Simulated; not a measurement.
# SrAsPt (P6_3/mmc): a series of runs

Runs on SrAsPt. Level: r2SCAN. Tasks: relaxation of cell and atoms.

Program: an electronic-structure code. These are calculated values, not measurements. Logs are shortened: lines on timing, memory, paths and dates and some standing lists are left out, and cuts for length are marked.

## Step 1: Starting point

The structure is hexagonal, space group P6_3/mmc (No. 194). Conventional cell: a = 4.258 Å, b = 4.258 Å, c = 9.063 Å, α = 90.00°, β = 90.00°, γ = 120.00°. Pt (site symmetry -6m2) has 3 As at 2.46 Å as nearest neighbours. Around Sr (site symmetry -3m) lie 6 Pt at 3.34 Å and 6 As at 3.34 Å. Around As (site symmetry -6m2) lie 3 Pt at 2.46 Å.

The cell is a database's computed one.

## Step 2: Relaxation of cell and atoms, r2SCAN

Contents of input.yaml:

```yaml
crystal:
  lattice:
    - [4.2575144089, 0.0, 0.0]
    - [-2.1287572044, 3.687115635, 0.0]
    - [0.0, 0.0, 9.06349631]
  atoms:
    - { symbol: Pt, position: [0.6666666667, 0.3333333333, 0.75] }
    - { symbol: Pt, position: [0.3333333333, 0.6666666667, 0.25] }
    - { symbol: Sr, position: [0.0, 0.0, 0.0] }
    - { symbol: Sr, position: [0.0, 0.0, 0.5] }
    - { symbol: As, position: [0.6666666667, 0.3333333333, 0.25] }
    - { symbol: As, position: [0.3333333333, 0.6666666667, 0.75] }
hamiltonian:
  xc: r2scan
  pseudopotentials: { kind: paw }
kpoints:
  mp_grid: { grid: [7, 7, 3] }
scf:
  occupations: { method: fermi_dirac, width: 0.05 }
output:
  forces: true
  stress: true
  eigenvalues: true
  write_density: true
  write_potential: true
  elf: true
  volumetric_format: npy
relax:
  f_tol: 0.01
  max_steps: 40
  cell: { stress_tol: 0.05 }
```

Potentials or basis: built-in PAW.

Started as:

```bash
$ dft run input.yaml --threads 2 --pin off --max-ram 5632MiB --backend cpu --events-out ev --progress --plain --runs-dir out
```

What it wrote:

```text
Warning: RAYON_NUM_THREADS=2 ignored (pool sized by the plan → 2); use --threads N
Engine: dft, aarch64-unknown-linux-gnu
Pseudopotentials: kind: paw
Pseudopotential: Pt, paw, valence charge 18, recommended cutoff 500 eV (meta_gga), Pt.paw
Pseudopotential: Sr, paw, valence charge 10, recommended cutoff 500 eV (meta_gga), Sr.paw
Pseudopotential: As, paw, valence charge 15, recommended cutoff 500 eV (meta_gga), As.paw
Functional definition: r2SCAN
  parameter k0 = 0.174
  parameter k1 = 0.065
  parameter a1 = 4.9479
  exchange = r2scan_x(k0 = k0, k1 = k1, a1 = a1)
  correlation = r2scan_c
Crystal: 6 atoms, lattice volume = 142.278 Å³
Basis set: ecut = 500 eV, 3663 PW (Γ), exchange–correlation on 128×128×288 points (64 copies of the dense FFT grid, shifted against one another)
Bands: 52, of which v1, the nominal top of the filled ones, is band 43 counted from 1 (42 counted from 0)
Symmetry: 24 space group operations
Space group: P63/mmc (ITA 194), of the structure as read, at distance tolerance 5.2e-5 Å
k-points: 16 of 147
Non-local potential: Pt, projectors of the file, l = 0: 3, l = 1: 2, l = 2: 2, l = 3: 1
Non-local potential: Sr, projectors of the file, l = 0: 3, l = 1: 2, l = 2: 2
Non-local potential: As, projectors of the file, l = 0: 2, l = 1: 2, l = 2: 3, l = 3: 1
PAW form: soft (Blöchl's): semilocal exchange-correlation on the pseudo side does not see the compensation charge
PAW frozen core: Pt, regenerated for the run's functional (the file was generated under x = pbe(κ = 0.804, μ = 0.2195149727645171), c = pbe(β = 0.06672455060314922))
PAW frozen core: Sr, regenerated for the run's functional (the file was generated under x = pbe(κ = 0.804, μ = 0.2195149727645171), c = pbe(β = 0.06672455060314922))
PAW frozen core: As, regenerated for the run's functional (the file was generated under x = pbe(κ = 0.804, μ = 0.2195149727645171), c = pbe(β = 0.06672455060314922))
PAW one-centre angular grid: Pt, 590 points (default); XC on 160 Gauss nodes
PAW one-centre angular grid: Sr, 302 points (default); XC on 160 Gauss nodes
PAW one-centre angular grid: As, 590 points (default); XC on 160 Gauss nodes
Initial density: superposition of atomic densities (neutral atoms: chi_scale 0, normalization atom), corrected by the library's trained network
Initial wavefunctions: pseudopotential atomic-orbital guess
Functional: x = r2scan, c = r2scan; τ floored in thin density (d = 2e-4 eV/Å³)
SCF iter   1: F=—  HF=-41919.831185 eV  |F-HF|=—  |Δ(HF+E_count)|=         —  Δρ=1.16e-2  dr2=2.90e-1  dr2_τ=6.36e-2  ethr=1.77e-3  ⟨swp⟩=10.1  Hψ=3827  notcnv=0  defer=12
preconditioner: auto → Kerker (q_TF=auto, 2.509 Å⁻¹)  [metal: Δε(μ)=0.035 eV  Ē_g=11.465 eV  σ=0.050 eV  W_gap=0.17  n_scr=36 (ndim 8)  ℏωp=21.1 eV  f_vac=0.000  D(μ)=3.70/eV (n_scr^D=24)]
SCF iter   2: F=—  HF=-41919.898049 eV  |F-HF|=—  |Δ(HF+E_count)|=   6.69e-2  Δρ=4.33e-3  dr2=3.47e-2  dr2_τ=8.58e-3  ethr=3.37e-4  ⟨swp⟩=2.9  Hψ=1273  notcnv=0  defer=49
SCF iter   3: F=—  HF=-41919.896961 eV  |F-HF|=—  |Δ(HF+E_count)|=   1.09e-3  Δρ=2.14e-3  dr2=1.06e-2  dr2_τ=1.90e-4  ethr=4.03e-5  ⟨swp⟩=1.9  Hψ=881  notcnv=0  defer=49
SCF iter   4: F=—  HF=-41919.895281 eV  |F-HF|=—  |Δ(HF+E_count)|=   1.68e-3  Δρ=5.88e-4  dr2=6.86e-4  dr2_τ=1.89e-5  ethr=1.23e-5  ⟨swp⟩=2.4  Hψ=1164  notcnv=0  defer=49
SCF iter   5: F=—  HF=-41919.895286 eV  |F-HF|=—  |Δ(HF+E_count)|=   4.95e-6  Δρ=2.48e-4  dr2=1.32e-4  dr2_τ=1.31e-5  ethr=7.98e-7  ⟨swp⟩=2.8  Hψ=1508  notcnv=0  defer=49
SCF iter   6: F=—  HF=-41919.895260 eV  |F-HF|=—  |Δ(HF+E_count)|=   2.59e-5  Δρ=9.29e-5  dr2=1.49e-5  dr2_τ=6.73e-7  ethr=1.53e-7  ⟨swp⟩=2.0  Hψ=1306  notcnv=0  defer=49
SCF iter   7: F=—  HF=-41919.895516 eV  |F-HF|=—  |Δ(HF+E_count)|=   2.56e-4  Δρ=5.16e-5  dr2=5.57e-6  dr2_τ=4.71e-7  ethr=1.73e-8  ⟨swp⟩=2.0  Hψ=1341  notcnv=0  defer=49
SCF iter   8: F=—  HF=-41919.895516 eV  |F-HF|=—  |Δ(HF+E_count)|=   5.86e-7  Δρ=9.75e-6  dr2=2.66e-7  dr2_τ=1.12e-8  ethr=6.48e-9  ⟨swp⟩=2.0  Hψ=1006  notcnv=0  defer=49
SCF iter   9: F=-41919.895516 eV  HF=-41919.895516 eV  |F-HF|=7.87e-9  |Δ(HF+E_count)|=   4.34e-9  Δρ=3.23e-6  dr2=3.96e-8  dr2_τ=8.36e-10  ethr=1.16e-10  ⟨swp⟩=16.4  Hψ=6241  notcnv=0
SCF 1 converged in 9 iterations: F = -41919.895516 eV  dr2 = 3.96e-8
relax step   1: F+E_penalty+E_count = -41919.89551584 eV  Δ(F+E_penalty+E_count) = +0.000e0 eV  max|allowed force component| = 7.093e-17 eV/Å  Δτ_max = 0.0000 Å  P = -0.090 GPa  Ω = 142.278 Å³  (9 SCF iters, dr2 threshold 1.00e-7 eV, accepted)
Crystal: 6 atoms, lattice volume = 142.132 Å³
Initial density: handed on by an earlier stage of this run
Initial wavefunctions: those handed on with the density
iter 1 solved again at ethr=3.50e-8 eV; its pass at ethr=3.10e-3 eV (dr2=3.01e-5 eV) is discarded
SCF iter   1: F=—  HF=-41919.895463 eV  |F-HF|=—  |Δ(HF+E_count)|=         —  Δρ=1.25e-4  dr2=3.53e-5  dr2_τ=1.39e-4  ethr=3.50e-8  ⟨swp⟩=3.0  Hψ=3776  notcnv=0
preconditioner: auto → Kerker (q_TF=auto, 2.509 Å⁻¹)  [metal: Δε(μ)=0.024 eV  Ē_g=11.392 eV  σ=0.050 eV  W_gap=0.12  n_scr=36 (ndim 8)  ℏωp=21.1 eV  f_vac=0.000  D(μ)=3.67/eV (n_scr^D=24)]
SCF iter   2: F=—  HF=-41919.895610 eV  |F-HF|=—  |Δ(HF+E_count)|=   1.47e-4  Δρ=5.74e-5  dr2=5.16e-6  dr2_τ=1.14e-6  ethr=3.50e-8  ⟨swp⟩=2.0  Hψ=1484  notcnv=0
SCF iter   3: F=—  HF=-41919.895609 eV  |F-HF|=—  |Δ(HF+E_count)|=   4.15e-7  Δρ=2.96e-5  dr2=1.57e-6  dr2_τ=7.72e-8  ethr=6.00e-9  ⟨swp⟩=1.0  Hψ=832  notcnv=0
SCF iter   4: F=—  HF=-41919.895609 eV  |F-HF|=—  |Δ(HF+E_count)|=   1.49e-7  Δρ=6.72e-6  dr2=9.39e-8  dr2_τ=4.19e-9  ethr=1.83e-9  ⟨swp⟩=2.0  Hψ=1182  notcnv=0
SCF iter   5: F=-41919.895609 eV  HF=-41919.895609 eV  |F-HF|=8.22e-10  |Δ(HF+E_count)|=   1.57e-8  Δρ=2.08e-6  dr2=5.81e-9  dr2_τ=2.77e-10  ethr=5.08e-11  ⟨swp⟩=12.1  Hψ=6118  notcnv=0
SCF 2 converged in 5 iterations: F = -41919.895609 eV  dr2 = 5.81e-9
relax step   2: F+E_penalty+E_count = -41919.89560903 eV  Δ(F+E_penalty+E_count) = -9.319e-5 eV  max|allowed force component| = 1.110e-16 eV/Å  Δτ_max = 0.0000 Å  P = +0.027 GPa  Ω = 142.132 Å³  energy of the carried Pulay correction = +3.133e-5 eV  (5 SCF iters, dr2 threshold 4.37e-8 eV, accepted)
Initial wavefunctions: pseudopotential atomic-orbital guess (no wavefunctions were taken with the density)
iter 1 solved again at ethr=1.89e-6 eV; its pass at ethr=3.10e-3 eV (dr2=1.63e-3 eV) is discarded
SCF iter   1: F=—  HF=-41919.895322 eV  |F-HF|=—  |Δ(HF+E_count)|=         —  Δρ=6.06e-6  dr2=2.31e-8  dr2_τ=3.30e-8  ethr=1.89e-6  ⟨swp⟩=3.0  Hψ=5801  notcnv=0
eigensolver tolerance schedule: the retry pair's looser diagonalisation over-reported the residual by 70628.51 of it (diagonalisation noise at an unbounded share of the residual, at the tolerance the schedule requests for it); recorded, not acted on — ethr = c·dr2/N_el stays at c = 1.0e-1
preconditioner: auto → Kerker (q_TF=auto, 2.509 Å⁻¹)  [metal: Δε(μ)=0.025 eV  Ē_g=11.392 eV  σ=0.050 eV  W_gap=0.12  n_scr=36 (ndim 8)  ℏωp=21.1 eV  f_vac=0.000  D(μ)=3.67/eV (n_scr^D=24)]
SCF iter   2: F=—  HF=-41919.895576 eV  |F-HF|=—  |Δ(HF+E_count)|=   2.54e-4  Δρ=3.41e-6  dr2=8.26e-9  dr2_τ=3.28e-8  ethr=2.68e-11  ⟨swp⟩=4.6  Hψ=2551  notcnv=0
SCF iter   3: F=—  HF=-41919.895576 eV  |F-HF|=—  |Δ(HF+E_count)|=  2.11e-10  Δρ=2.25e-6  dr2=3.26e-9  dr2_τ=2.24e-9  ethr=9.60e-12  ⟨swp⟩=1.1  Hψ=833  notcnv=0
SCF iter   4: F=—  HF=-41919.895576 eV  |F-HF|=—  |Δ(HF+E_count)|=   1.59e-9  Δρ=4.90e-7  dr2=4.13e-10  dr2_τ=3.16e-10  ethr=3.79e-12  ⟨swp⟩=2.0  Hψ=1198  notcnv=0
SCF iter   5: F=—  HF=-41919.895576 eV  |F-HF|=—  |Δ(HF+E_count)|=  2.76e-10  Δρ=4.97e-7  dr2=1.56e-10  dr2_τ=2.16e-10  ethr=1.00e-12  ⟨swp⟩=2.0  Hψ=1264  notcnv=0
SCF iter   6: F=—  HF=-41919.895576 eV  |F-HF|=—  |Δ(HF+E_count)|=  2.18e-11  Δρ=3.64e-7  dr2=6.63e-11  dr2_τ=1.23e-10  ethr=1.00e-12  ⟨swp⟩=7.5  Hψ=4085  notcnv=0
SCF iter   7: F=-41919.895576 eV  HF=-41919.895576 eV  |F-HF|=3.64e-11  |Δ(HF+E_count)|=    0.00e0  Δρ=1.23e-7  dr2=7.45e-12  dr2_τ=1.17e-11  ethr=1.00e-12  ⟨swp⟩=6.0  Hψ=3783  notcnv=0
SCF 3 converged in 7 iterations: F = -41919.895576 eV  dr2 = 7.45e-12
relax step   3: F+E_penalty+E_count = -41919.89557628 eV  Δ(F+E_penalty+E_count) = +3.275e-5 eV  max|allowed force component| = 1.110e-16 eV/Å  Δτ_max = 0.0000 Å  P = +0.027 GPa  Ω = 142.132 Å³  stress off target by 3.08e-2 GPa  SCF on the basis re-selected at this cell (its energy is not comparable with the rows above)  (7 SCF iters)
basis re-selected at this cell: Δ(F+E_penalty+E_count) = +3.275e-5 eV, ΔP = -0.000 GPa vs the last step (what re-selecting the basis moved, of the pressure what is left beyond the Pulay correction that the steps carried, after the strain that the cell walked since its last selection, with what the two solves' SCF thresholds leave and, on support functions, any second-order correction that the steps lacked; it is no measure of the basis error at this ecutwfc). This SCF's stress stands 3.08e-2 GPa from its target on what of the cell is left free (relax.cell.stress_tol is 5.00e-2 GPa) and its largest allowed force component is 1.11e-16 eV/Å (relax.f_tol is 1.00e-2 eV/Å): within both
SCF converged after 7 iterations
Free energy (F): -41919.895576 eV
Harris-Foulkes:  -41919.895576 eV  (|F-HF|=3.64e-11)
Internal energy: -41919.866131 eV  (E = F + TS)
E sigma→0 (E₀):  -41919.880854 eV
Entropy (-TS):   -0.029445 eV (-4.908 meV/atom)
Fermi energy:    11.795123 eV
--- Per-component energies (eV) ---
  E_band       = -1251.847562
  E_kinetic    = 1980.353834
  E_local      = -10096.598255  (includes V_loc(G=0)·N_el)
  E_nonlocal   = -531.803026
  E_hartree    = 4387.589127
  E_xc         = -978.750072
  E_vxc        = -1205.053906  (∫ρ·V_xc dr)
  E_paw        = -28090.585643  (= ΣΔE_a)
  E_vpaw       = -246.174702  (= ΣTr[D̂ρ^β])
  E_aug_tail   = 0.000281  (compensation charges beyond the density's cutoff)
  E_vtau       = 72.249936  (kinetic-family band-sum trace: ∫τ·v_τ [+ j·A + Jᵃ·Aᵃ] dr)
  E_ewald      = -8586.402499
  E_core_change = -3.669877  (= ΣΔE_core)
  E_smearing   = -0.029445  (= −TS)
  E_closure    = 0.000000  (closes the sum)
  Σ components = -41919.895576   (vs F -41919.895576, Δ=0.00e0)
--- Forces (eV/Å), atoms counted from 1 ---
  atom   1  Pt     0.00000000     0.00000000    -0.00000000
  atom   2  Pt     0.00000000    -0.00000000     0.00000000
  atom   3  Sr     0.00000000     0.00000000     0.00000000
  atom   4  Sr     0.00000000     0.00000000     0.00000000
  atom   5  As     0.00000000     0.00000000    -0.00000000
  atom   6  As    -0.00000000    -0.00000000     0.00000000
  max |Σ_I F_I| component: 6.48e-17 eV/Å
--- Stress (GPa, compression-positive) ---
        0.030814       0.000000      -0.000000
        0.000000       0.030814       0.000000
       -0.000000       0.000000       0.018896
  P = ⅓ Tr σ = 0.0268 GPa (0.268 kbar)
--- Band table (eV; the first three rows and the last of 16) ---
  k-point 0: bands = ["-88.3134", "-88.3134", "-42.0802", "-42.0802", "-42.0802", "-42.0802", "-41.7493", "-41.7492", "-24.5070", "-24.5030", "-24.3650", "-24.3650", "-24.3650", "-24.3650", "-24.3104", "-24.3104", "-24.3103", "-24.3103", "-24.3009", "-24.3006", "-6.0810", "-5.9097", "-5.8781", "-5.8781", "-5.8701", "-5.8701", "-0.5474", "-0.0977", "6.4318", "6.4318", "6.5837", "6.5837", "7.7965", "8.3864", "8.7810", "8.7810", "9.0482", "9.0482", "9.3092", "10.0346", "13.0484", "13.3154", "13.3154", "13.5097", "14.3359", "14.3359", "14.5161", "15.9203", "15.9228", "15.9228", "16.1216", "16.1216"]
  k-point 1: bands = ["-88.3134", "-88.3134", "-42.0802", "-42.0802", "-42.0802", "-42.0802", "-41.7493", "-41.7492", "-24.5060", "-24.5040", "-24.3650", "-24.3650", "-24.3650", "-24.3650", "-24.3103", "-24.3103", "-24.3103", "-24.3103", "-24.3008", "-24.3007", "-6.0397", "-5.9542", "-5.8761", "-5.8761", "-5.8721", "-5.8721", "-0.4372", "-0.2126", "6.4689", "6.4689", "6.5449", "6.5449", "7.9450", "8.2393", "8.8424", "8.8424", "8.9755", "8.9755", "9.4777", "9.8367", "13.2100", "13.4094", "13.5334", "13.5334", "14.0209", "14.0209", "14.7579", "15.4945", "16.2911", "16.2911", "16.3370", "16.3370"]
  k-point 2: bands = ["-88.3134", "-88.3134", "-42.0806", "-42.0806", "-42.0803", "-42.0803", "-41.7493", "-41.7492", "-24.5050", "-24.5018", "-24.3659", "-24.3656", "-24.3654", "-24.3654", "-24.3104", "-24.3104", "-24.3103", "-24.3095", "-24.3005", "-24.3003", "-6.0586", "-5.9222", "-5.9060", "-5.9032", "-5.8860", "-5.8784", "-0.3669", "-0.0180", "6.3882", "6.4191", "6.6041", "6.7496", "7.7051", "8.4971", "8.4981", "8.7880", "9.0138", "9.2659", "9.3791", "10.3717", "11.6392", "12.1241", "12.9280", "13.3050", "14.1467", "14.7811", "15.0618", "15.2454", "16.0718", "16.1570", "16.8218", "16.8971"]
  k-point 15: bands = ["-88.3134", "-88.3134", "-42.0821", "-42.0821", "-42.0811", "-42.0811", "-41.7491", "-41.7491", "-24.4963", "-24.4961", "-24.3688", "-24.3687", "-24.3677", "-24.3667", "-24.3102", "-24.3101", "-24.3093", "-24.3069", "-24.2988", "-24.2988", "-6.0418", "-6.0247", "-5.9845", "-5.9747", "-5.9377", "-5.8983", "0.5295", "0.5524", "6.1704", "6.2108", "7.5861", "7.5994", "8.0565", "8.1149", "8.3677", "8.5571", "8.8398", "8.8692", "9.0468", "9.0526", "9.8575", "9.9160", "11.6516", "11.8643", "13.2578", "13.6736", "16.0898", "16.4163", "16.8872", "17.3313", "17.5521", "17.7434"]
--- Relaxed structure (2 steps of the walk, 2 accepted, 1 SCFs on fresh bases) ---
  F+E_penalty+E_count = -41919.89557628 eV   max|allowed force component| = 1.110e-16 eV/Å   (the final SCF, on the basis selected at the relaxed cell)
  cell:  # Å, volume = 142.1317 Å³
    - [4.254679543694066, -2.8848442055232547e-11, 0.0]
    - [-2.1273397718220495, 3.6846605698154686, 0.0]
    - [0.0, 0.0, 9.06622809924005]
  atoms:
    - { symbol: Pt, position: [0.6666666666666667, 0.33333333333333337, 0.7500000000000002] }
    - { symbol: Pt, position: [0.33333333333333337, 0.6666666666666669, 0.25000000000000006] }
    - { symbol: Sr, position: [-1.5804145315790597e-35, -1.4509459238722173e-36, 4.426938472275653e-37] }
    - { symbol: Sr, position: [-1.5804145315790597e-35, -1.4509459238722173e-36, 0.5000000000000001] }
    - { symbol: As, position: [0.6666666666666667, 0.33333333333333337, 0.25000000000000006] }
    - { symbol: As, position: [0.33333333333333337, 0.6666666666666669, 0.7500000000000002] }
```

Wall time 31 s (2 threads of Arm Neoverse V2, shared host); peak memory 0.8 GiB.

Results:

* Free energy: -41919.8956 eV
* Relaxed volume: 23.69 Å³/atom
* Relaxed cell: a = 4.255 Å, b = 4.255 Å, c = 9.066 Å, α = 90.00°, β = 90.00°, γ = 120.00°
* Space group after relaxing (to 0.05 Å): P6_3/mmc (No. 194)
* Energy gained by relaxing: 0.0 meV/atom
* Ionic steps: 3
* Pressure after relaxing: 0.0 GPa
* Band gap on the k mesh: none (metal or under the smearing width)

Final structure:
```yaml
crystal:
  lattice:
    - [4.25468, 0.00000, 0.00000]
    - [-2.12734, 3.68466, 0.00000]
    - [0.00000, 0.00000, 9.06623]
  atoms:
    - { symbol: Pt, position: [0.66667, 0.33333, 0.75000] }
    - { symbol: Pt, position: [0.33333, 0.66667, 0.25000] }
    - { symbol: Sr, position: [0.00000, 0.00000, 0.00000] }
    - { symbol: Sr, position: [0.00000, 0.00000, 0.50000] }
    - { symbol: As, position: [0.66667, 0.33333, 0.25000] }
    - { symbol: As, position: [0.33333, 0.66667, 0.75000] }
```

Caveat: the plane-wave basis is chosen anew once the cell has moved, so the energies of steps on either side of that aren't comparable; the PAW data sets come from PBE, with cores solved anew for the run's functional, which leaves a small shift of forces and pressure. The run has no spin-orbit coupling, so splittings on Pt are missing.

## Step 3: Relaxation of cell and atoms, r2SCAN, target pressure 2 GPa, at which the enthalpy is minimised

input.yaml, as its differences from that of step 2:

```diff
@@ -23,6 +23,2 @@
   eigenvalues: true
-  write_density: true
-  write_potential: true
-  elf: true
-  volumetric_format: npy
 relax:
@@ -30,2 +26,2 @@
   max_steps: 40
-  cell: { stress_tol: 0.05 }
+  cell: { stress_tol: 0.05, p_target: 2.0 }
```

Potentials or basis: built-in PAW.

Started as:

```bash
$ dft run input.yaml --threads 2 --pin off --max-ram 5632MiB --backend cpu --events-out ev --progress --plain --runs-dir out
```

What it wrote:

```text
Warning: RAYON_NUM_THREADS=2 ignored (pool sized by the plan → 2); use --threads N
[... 7 set-up lines as earlier in the session ...]
[... 139 lines left out ...]
  k-point 15: bands = ["-87.9865", "-87.9865", "-41.7606", "-41.7606", "-41.7594", "-41.7594", "-41.4229", "-41.4229", "-24.0282", "-24.0274", "-23.9970", "-23.9970", "-23.9943", "-23.9889", "-23.9372", "-23.9372", "-23.9341", "-23.9281", "-23.9255", "-23.9255", "-5.5887", "-5.5678", "-5.5257", "-5.5137", "-5.4897", "-5.4424", "0.8425", "0.8695", "6.4587", "6.5027", "7.8863", "7.8992", "8.3650", "8.4215", "8.6656", "8.8668", "9.1675", "9.1894", "9.3730", "9.3788", "10.1876", "10.2515", "12.0216", "12.2399", "13.6611", "14.0887", "16.5446", "16.8965", "17.3584", "17.7631", "18.0307", "18.2101"]
--- Relaxed structure (4 steps of the walk, 4 accepted, 2 SCFs on fresh bases) ---
  F+E_penalty+E_count = -41919.87362451 eV   max|allowed force component| = 1.442e-16 eV/Å   (the final SCF, on the basis selected at the relaxed cell)
  cell:  # Å, volume = 138.5833 Å³
    - [4.234992370382565, -2.8714955417439925e-11, 0.0]
    - [-2.1174961851664147, 3.667610977598935, 0.0]
    - [0.0, 0.0, 8.922259733251126]
  atoms:
    - { symbol: Pt, position: [0.6666666666666666, 0.33333333333333337, 0.7500000000000001] }
    - { symbol: Pt, position: [0.3333333333333333, 0.6666666666666667, 0.25] }
    - { symbol: Sr, position: [-8.273132976923754e-35, 2.1764188855579522e-35, 0.0] }
    - { symbol: Sr, position: [-6.980814145165111e-35, 7.399824211062609e-35, 0.5] }
    - { symbol: As, position: [0.6666666666666666, 0.33333333333333337, 0.25] }
    - { symbol: As, position: [0.3333333333333333, 0.6666666666666667, 0.7500000000000001] }
```

It took 53 s on 2 threads of Arm Neoverse V2, shared host; peak memory 0.8 GiB.

Results:

```yaml
Free_energy: -41919.8736 eV
Relaxed_volume: 23.10 Å³/atom
Relaxed_cell: a = 4.235 Å, b = 4.235 Å, c = 8.922 Å, α = 90.00°, β = 90.00°, γ = 120.00°
Space_group_after_relaxing_to_0.05_Å: P6_3/mmc (No. 194)
Energy_change_on_relaxing_the_enthalpy_is_what_falls: +3.6 meV/atom
Ionic_steps: 6
Pressure_after_relaxing: 2.0 GPa
Band_gap_on_the_k_mesh: none (metal or under the smearing width)
```

Step by step:
```
step  energy change (eV)  largest force (eV/Å)  volume (Å³)
   1              0.0000                0.0000       142.28
   2              0.0497                0.0000       136.78
   3              0.0202                0.0000       138.67
   4              0.0209                0.0000       138.67
   5              0.0219                0.0000       138.58
   6              0.0219                0.0000       138.58
```

Final structure:
```cif
data_structure
_symmetry_space_group_name_H-M 'P 1'
_symmetry_Int_Tables_number 1
_cell_length_a 4.2350
_cell_length_b 4.2350
_cell_length_c 8.9223
_cell_angle_alpha 90.000
_cell_angle_beta 90.000
_cell_angle_gamma 120.000
_cell_volume 138.58
loop_
_atom_site_label
_atom_site_type_symbol
_atom_site_fract_x
_atom_site_fract_y
_atom_site_fract_z
_atom_site_occupancy
Pt1 Pt 0.66667 0.33333 0.75000 1
Pt2 Pt 0.33333 0.66667 0.25000 1
Sr1 Sr 0.00000 0.00000 0.00000 1
Sr2 Sr 0.00000 0.00000 0.50000 1
As1 As 0.66667 0.33333 0.25000 1
As2 As 0.33333 0.66667 0.75000 1
```

Caveat: the plane-wave basis is chosen anew once the cell has moved, so the energies of steps on either side of that aren't comparable; the PAW data sets come from PBE, with cores solved anew for the run's functional, which leaves a small shift of forces and pressure. The run has no spin-orbit coupling, so splittings on Pt are missing.

(Part 1 of 2 ends here.)
